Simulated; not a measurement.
A plane-wave DFT run (scalar-relativistic PAW potentials unless the input names others): input and command.

```yaml
crystal:
  lattice:
    - [3.3616054971, 0.0, 0.0]
    - [0.0, 3.1826353315, 0.0]
    - [0.0, 0.0, 7.8296881883]
  atoms:
    - { symbol: Si, position: [0.0, 0.0, 0.3354213937] }
    - { symbol: Si, position: [0.5, 0.5, 0.1645786063] }
    - { symbol: Si, position: [0.5, 0.5, 0.8354213937] }
    - { symbol: Si, position: [0.0, 0.0, 0.6645786063] }
    - { symbol: Mo, position: [0.0, 0.0, 0.0] }
    - { symbol: Mo, position: [0.5, 0.5, 0.5] }
basis:
  ecutwfc: "80 eV"
kpoints:
  mp_grid: { grid: [12, 12, 6] }
hamiltonian:
  xc: pbe
scf:
  occupations: { method: gaussian, width: 0.1 }
  max_iter: 75
output:
  forces: true
  eigenvalues: true
  stress: true
```

```bash
dft run input.yaml --threads 1 --pin off --max-ram 2560MiB --backend cpu --events-out ev --progress --plain --runs-dir out
```

Abridged log:
```
Basis set: ecut = 80 eV, 147 PW (Γ), exchange–correlation on 20×20×48 points (8 copies of the dense FFT grid, shifted against one another)
Bands: 28, of which v1, the nominal top of the filled ones, is band 22 counted from 1 (21 counted from 0)
Symmetry: 16 space group operations
k-points: 196 of 864
SCF iter   1: F=—  HF=-12271.282862 eV  |F-HF|=—  |Δ(HF+E_count)|=         —  Δρ=4.30e-1  dr2=1.85e2  ethr=1.77e-3  ⟨swp⟩=6.6  Hψ=24815  notcnv=0
SCF iter   2: F=—  HF=-12204.468758 eV  |F-HF|=—  |Δ(HF+E_count)|=    6.68e1  Δρ=2.77e-1  dr2=7.44e1  ethr=1.77e-3  ⟨swp⟩=3.2  Hψ=14139  notcnv=0  defer=250
SCF iter   3: F=—  HF=-12159.945024 eV  |F-HF|=—  |Δ(HF+E_count)|=    4.45e1  Δρ=4.67e-2  dr2=2.14e0  ethr=1.77e-3  ⟨swp⟩=5.5  Hψ=20948  notcnv=0  defer=258
SCF iter   4: F=—  HF=-12159.524583 eV  |F-HF|=—  |Δ(HF+E_count)|=   4.20e-1  Δρ=1.05e-2  dr2=1.40e-1  ethr=1.77e-3  ⟨swp⟩=2.4  Hψ=10836  notcnv=0  defer=288
SCF iter   5: F=—  HF=-12159.455048 eV  |F-HF|=—  |Δ(HF+E_count)|=   6.95e-2  Δρ=2.30e-3  dr2=4.96e-3  ethr=3.18e-4  ⟨swp⟩=2.2  Hψ=7985  notcnv=0  defer=291
SCF iter   6: F=—  HF=-12159.453223 eV  |F-HF|=—  |Δ(HF+E_count)|=   1.83e-3  Δρ=3.89e-4  dr2=1.13e-4  ethr=1.13e-5  ⟨swp⟩=2.1  Hψ=7269  notcnv=0  defer=291
SCF iter   7: F=—  HF=-12159.453189 eV  |F-HF|=—  |Δ(HF+E_count)|=   3.38e-5  Δρ=2.30e-5  dr2=3.46e-7  ethr=2.58e-7  ⟨swp⟩=2.1  Hψ=7426  notcnv=0  defer=291
SCF iter   8: F=—  HF=-12159.598594 eV  |F-HF|=—  |Δ(HF+E_count)|=   1.45e-1  Δρ=3.05e-4  dr2=1.33e-4  ethr=2.27e-10  ⟨swp⟩=12.5  Hψ=33041  notcnv=0
SCF iter   9: F=—  HF=-12159.598595 eV  |F-HF|=—  |Δ(HF+E_count)|=   1.79e-7  Δρ=3.06e-4  dr2=1.34e-4  ethr=7.87e-10  ⟨swp⟩=1.0  Hψ=5182  notcnv=0
SCF iter  10: F=—  HF=-12159.598586 eV  |F-HF|=—  |Δ(HF+E_count)|=   8.78e-6  Δρ=2.71e-4  dr2=1.05e-4  ethr=7.87e-10  ⟨swp⟩=2.0  Hψ=7936  notcnv=0
SCF iter  11: F=—  HF=-12159.598565 eV  |F-HF|=—  |Δ(HF+E_count)|=   2.09e-5  Δρ=1.58e-4  dr2=3.54e-5  ethr=7.87e-10  ⟨swp⟩=3.4  Hψ=11683  notcnv=0
SCF iter  12: F=—  HF=-12159.598558 eV  |F-HF|=—  |Δ(HF+E_count)|=   6.76e-6  Δρ=9.67e-5  dr2=1.32e-5  ethr=7.87e-10  ⟨swp⟩=2.0  Hψ=7953  notcnv=0
SCF iter  13: F=—  HF=-12159.598561 eV  |F-HF|=—  |Δ(HF+E_count)|=   2.43e-6  Δρ=1.22e-4  dr2=2.14e-5  ethr=7.87e-10  ⟨swp⟩=3.0  Hψ=11918  notcnv=0
SCF iter  14: F=—  HF=-12159.598556 eV  |F-HF|=—  |Δ(HF+E_count)|=   4.48e-6  Δρ=6.70e-5  dr2=6.46e-6  ethr=7.87e-10  ⟨swp⟩=2.0  Hψ=7953  notcnv=0
SCF iter  15: F=—  HF=-12159.598554 eV  |F-HF|=—  |Δ(HF+E_count)|=   1.80e-6  Δρ=1.82e-5  dr2=4.80e-7  ethr=7.87e-10  ⟨swp⟩=2.0  Hψ=7953  notcnv=0
SCF iter  16: F=-12159.598554 eV  HF=-12159.598554 eV  |F-HF|=3.32e-9  |Δ(HF+E_count)|=   1.42e-7  Δρ=1.71e-6  dr2=4.34e-9  ethr=2.27e-10  ⟨swp⟩=3.2  Hψ=17256  notcnv=0
SCF 1 converged in 16 iterations: F = -12159.598554 eV  dr2 = 4.34e-9
SCF converged after 16 iterations
Free energy (F): -12159.598554 eV
Harris-Foulkes:  -12159.598554 eV  (|F-HF|=3.32e-9)
Internal energy: -12159.593443 eV  (E = F + TS)
E sigma→0 (E₀):  -12159.595999 eV
Entropy (-TS):   -0.005111 eV (-0.852 meV/atom)
Fermi energy:    17.864395 eV
--- Forces (eV/Å), atoms counted from 1 ---
  atom   1  Si     0.00000000     0.00000000    -0.66525082
  atom   2  Si     0.00000000     0.00000000     0.66525082
  atom   3  Si     0.00000000     0.00000000    -0.66525082
  atom   4  Si     0.00000000     0.00000000     0.66525082
  atom   5  Mo     0.00000000     0.00000000     0.00000000
  atom   6  Mo     0.00000000     0.00000000     0.00000000
--- Stress (GPa, compression-positive) ---
      -11.803205       0.000000       0.000000
        0.000000      24.817230       0.000000
        0.000000       0.000000     -29.425443
  P = ⅓ Tr σ = -5.4705 GPa (-54.705 kbar)
```

Problem. What is wrong with this input?

Solution. The fault is a cutoff far too low (basis.ecutwfc: 420 → "80 eV", the first being the value of the sound run). Setting it back cures it. The log, from which this was withheld above, says: «Warning: basis.ecutwfc = 80 eV is below the records' recommended 420 eV, and the density's cutoff is lower with it unless basis.ecutrho_ratio is high enough to keep the records' density cutoff: compare with a run at a higher cutoff» The run converged all the same, with an energy at zero smearing 49.7 eV/atom above the reference's, pressure -5.47 GPa, largest force 0.665 eV/Å, no gap on the mesh, so convergence alone doesn't show that an input is right. A reference run on usual settings, whose relaxation ended at this geometry, converged, and the end of its own relaxation has pressure -4.79 GPa, largest force 0.000 eV/Å, no gap on the mesh (its cell was held, or driven to that pressure on purpose).

Time: 4 s on 1 thread of Intel(R) Xeon(R) 6975P-C (Granite Rapids) (shared host), peak memory 0.4 GiB.